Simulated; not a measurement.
CuI:

```
I Cu
1.0
     4.31000    0.00000    0.00000
    -2.15500    3.73257    0.00000
     0.00000    0.00000    7.09000
I Cu
2 2
Direct
  0.66667 0.33333 0.88500
  0.33333 0.66667 0.38500
  0.66667 0.33333 0.50000
  0.33333 0.66667 0.00000
```

Measurements of this composition are mostly on another form, of space group No. 216.

| Item | Value |
| --- | --- |
| Program | unnamed code |
| Task | relaxation of cell and atoms |
| Functional | PBEsol |
| Potentials or basis | all-electron LAPW, scalar-relativistic |
| Basis error allowed | 0.002 eV/atom |
| k mesh | 7 × 7 × 4 |
| Occupations | fermi-dirac, width 0.05 eV |
| Spin | no spin polarisation |

At the start: volume 28.51 Å³/atom.

Where does the relaxation end?

Over 5 steps the energy falls by 29.2 meV/atom and the volume is 26.20 Å³/atom (-8.1 %); space group P6_3mc (No. 186, to 0.05 Å).

The path:
```csv
step,energy change (eV),largest force (eV/Å),volume (Å³)
1,0.0000,0.1259,114.06
2,-0.1123,0.0806,103.88
3,-0.1160,0.0408,104.76
4,-0.1167,0.0001,104.78
5,-0.1167,0.0001,104.78
```

Final structure:
```
CELL_PARAMETERS angstrom
4.18874 0.00000 0.00000
-2.09437 3.62756 0.00000
0.00000 0.00000 6.89588
ATOMIC_POSITIONS crystal
I 0.66667 0.33333 0.87880
I 0.33333 0.66667 0.37880
Cu 0.66667 0.33333 0.50620
Cu 0.33333 0.66667 0.00620
```

Run time: the PBEsol cell relaxation behind this (4 atoms in its input) took 1.9 min on 2 threads of Arm Neoverse V2, with a peak memory of 0.5 GiB. Launch command: `dft run input.yaml --threads 2 --pin off --max-ram 8192MiB --backend cpu --events-out ev --progress --plain --runs-dir out`. The host was shared with other jobs. The program was a development build.
